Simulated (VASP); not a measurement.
# TiPbO3 (Pm-3m) in VASP: a series of runs, part 2 of 2

VASP 6.6.1. The steps go on from the part before.

## Step 4: Single point, PBE

Input file INCAR:

```
ADDGRID = False
ALGO = Normal
EDIFF = 1E-7
ENCUT = 450
GGA = PE
ISIF = 2
ISMEAR = 0
LASPH = True
LCHARG = False
LREAL = False
LWAVE = False
NBANDS = 30
NELM = 100
PREC = Accurate
SIGMA = 0.01
```

Input file KPOINTS:

```
k-points
0
Gamma
  5 5 5
```

Input file POSCAR:

```
TiPbO3
1.0
    3.9690490000      0.0000000000      0.0000000000
    0.0000000000      3.9690490000      0.0000000000
    0.0000000000      0.0000000000      3.9690490000
Pb Ti O
1 1 3
Direct
    0.0077930000      0.0018680000     -0.0094400000
    0.4975330000      0.5032740000      0.4731830000
   -0.0215560000      0.5259030000      0.5046540000
    0.5042430000      0.4885080000      0.0022170000
    0.4889210000     -0.0147390000      0.4976990000
```

Potentials or basis: VASP PAW PBE potentials, release 64 (Pb_d, Ti_sv, O).

Launch:

```sh
$ cat potpaw_PBE.64/Pb_d/POTCAR potpaw_PBE.64/Ti_sv/POTCAR potpaw_PBE.64/O/POTCAR > POTCAR
$ mpirun -np 1 vasp_std > vasp.out
```

OUTCAR:

```text
EDIFF = 1E-7
   ENCUT = 450
   GGA = PE
   ISIF = 2
   ISMEAR = 0
   LASPH = True
   LREAL = False
   NELM = 100
   PREC = Accurate

 Found     63 irreducible k-points:

 Following reciprocal coordinates:
            Coordinates               Weight
  0.000000  0.000000  0.000000      1.000000
  0.200000  0.000000  0.000000      2.000000
  0.000000  0.200000  0.000000      2.000000
  0.000000  0.000000  0.200000      2.000000
[... 272 lines left out ...]
     30      12.5802      0.00000

 [... further k-points ...]
[... 5 lines left out ...]
  --------------------------------------------------------------------------------------
  -------------------------------------------------------------------------------------
  Total        0.1135204      0.0792819      0.4078031     -0.0483011     -0.0110828      0.0267874
  in kB        2.9088755      2.0315391     10.4496500     -1.2376807     -0.2839895      0.6864076
  external PRESSURE =       5.1300215 kB  Pullay stress =       0.0000000 kB

 VOLUME and BASIS-vectors are now :
 -----------------------------------------------------------------------------
  energy-cutoff  :      450.00
  volume of cell :       62.53
      direct lattice vectors                 reciprocal lattice vectors
     3.969049000  0.000000000  0.000000000     0.251949522  0.000000000  0.000000000
     0.000000000  3.969049000  0.000000000     0.000000000  0.251949522  0.000000000
     0.000000000  0.000000000  3.969049000     0.000000000  0.000000000  0.251949522

 POSITION                                       TOTAL-FORCE (eV/Angst)
 -----------------------------------------------------------------------------------
      0.03093      0.00741      3.93158        -0.088481     -0.084333     -0.232077
      1.97473      1.99752      1.87809         0.209557      0.067258      0.158061
      3.88349      2.08733      2.00300         0.632367     -0.605282      0.015794
      2.00137      1.93891      0.00880        -0.456533     -0.140501     -0.040192
      1.94055      3.91055      1.97539        -0.296910      0.762858      0.098415
 -----------------------------------------------------------------------------------
    total drift:                               -0.000674     -0.000867     -0.000256

  FREE ENERGIE OF THE ION-ELECTRON SYSTEM (eV)
  ---------------------------------------------------
  free  energy   TOTEN  =       -37.6577023866 eV

  energy  without entropy=      -37.6577023866  energy(sigma->0) =      -37.65770239
```

OSZICAR:

```text
N       E                     dE             d eps       ncg     rms          rms(c)
DAV:   1     0.548655934944E+03    0.54866E+03   -0.20414E+04  3812   0.164E+03
DAV:   2     0.266307902584E+02   -0.52203E+03   -0.48926E+03  4134   0.486E+02
DAV:   3    -0.440999430992E+02   -0.70731E+02   -0.69052E+02  5438   0.186E+02
DAV:   4    -0.481328013676E+02   -0.40329E+01   -0.40239E+01  5432   0.386E+01
DAV:   5    -0.483151349228E+02   -0.18233E+00   -0.18231E+00  5160   0.645E+00    0.235E+01
DAV:   6    -0.384449066414E+02    0.98702E+01   -0.44474E+01  5442   0.646E+01    0.104E+01
DAV:   7    -0.379253108402E+02    0.51960E+00   -0.11439E+01  4436   0.294E+01    0.764E+00
DAV:   8    -0.377263717059E+02    0.19894E+00   -0.57523E-01  3920   0.713E+00    0.434E+00
DAV:   9    -0.377029730342E+02    0.23399E-01   -0.62147E-01  4744   0.773E+00    0.194E+00
DAV:  10    -0.376620505428E+02    0.40922E-01   -0.18834E-01  4720   0.381E+00    0.647E-01
DAV:  11    -0.376580059035E+02    0.40446E-02   -0.13113E-02  4428   0.107E+00    0.252E-01
DAV:  12    -0.376577835021E+02    0.22240E-03   -0.34111E-03  5268   0.510E-01    0.780E-02
DAV:  13    -0.376577029385E+02    0.80564E-04   -0.56805E-04  3900   0.252E-01    0.368E-02
DAV:  14    -0.376577087665E+02   -0.58279E-05   -0.51091E-05  5744   0.478E-02    0.211E-02
DAV:  15    -0.376577025861E+02    0.61804E-05   -0.20629E-05  4576   0.291E-02    0.492E-03
DAV:  16    -0.376577024599E+02    0.12613E-06   -0.22882E-06  4976   0.104E-02    0.221E-03
DAV:  17    -0.376577023866E+02    0.73365E-07   -0.75913E-08  1898   0.283E-03
   1 F= -.37657702E+02 E0= -.37657702E+02  d E =-.130145-145
```

stdout:

```text
POSCAR found type information on POSCAR PbTiO
 POSCAR found :  3 types and       5 ions
 scaLAPACK will be used
 LDA part: xc-table for (Slater+PW92), standard interpolation
 POSCAR, INCAR and KPOINTS ok, starting setup
 FFT: planning ... GRIDC
 FFT: planning ... GRID_SOFT
 FFT: planning ... GRID
 WAVECAR not read
 entering main loop
```

Run time: 77 s. Hardware: 1 thread of Intel Xeon Platinum 8488C (Sapphire Rapids), shared host; peak memory 0.21 GiB.

These settings aren't checked as converged: the numbers below hold their error.

What came out:

* Free energy: -37.6577 eV
* Largest force: 0.876 eV/Å
* Band gap on the k mesh: 2.09 eV, indirect (least direct gap 2.16 eV)

Caveat: the cutoff is under 1.25 times the usual one of these potentials, so pressure, stress and relaxed cells hold a basis-set (Pulay) error; spin-orbit coupling is left out, which as a rule narrows the gap of such compounds by several tenths of an eV; an odd mesh through Γ misses points on the zone boundary, where band edges often lie.

## Step 5: Single point, PBE

Changes to INCAR since step 4:

```diff
@@ -13,3 +13,3 @@
 NELM = 100
-PREC = Accurate
-SIGMA = 0.01
+PREC = Low
+SIGMA = 0.05
```

KPOINTS is that of step 4.

Input file POSCAR:

```
TiPbO3
1.0
    3.9690490000      0.0000000000      0.0000000000
    0.0000000000      3.9690490000      0.0000000000
    0.0000000000      0.0000000000      3.9690490000
Pb Ti O
1 1 3
Direct
    0.0000000000      0.0000000000      0.0000000000
    0.5000000000      0.5000000000      0.5000000000
    0.0000000000      0.5000000000      0.5000000000
    0.5000000000      0.5000000000      0.0000000000
    0.5000000000      0.0000000000      0.5000000000
```

Launch:

```sh
$ cat potpaw_PBE.64/Pb_d/POTCAR potpaw_PBE.64/Ti_sv/POTCAR potpaw_PBE.64/O/POTCAR > POTCAR
$ mpirun -np 1 vasp_std > vasp.out
```

Run time: 10 s. Hardware: 1 thread of Intel Xeon Platinum 8488C (Sapphire Rapids), shared host; peak memory 0.12 GiB.

The run converged, but some of its settings lie outside the range that counts as converged, so its numbers aren't taken as properties of the crystal.

Results:

```yaml
Free_energy: -37.7359 eV
Band_gap_on_the_k_mesh: 1.97 eV, indirect (least direct gap 1.98 eV)
```

Caveat: the cutoff is under 1.25 times the usual one of these potentials, so pressure, stress and relaxed cells hold a basis-set (Pulay) error; spin-orbit coupling is left out, which as a rule narrows the gap of such compounds by several tenths of an eV; an odd mesh through Γ misses points on the zone boundary, where band edges often lie.
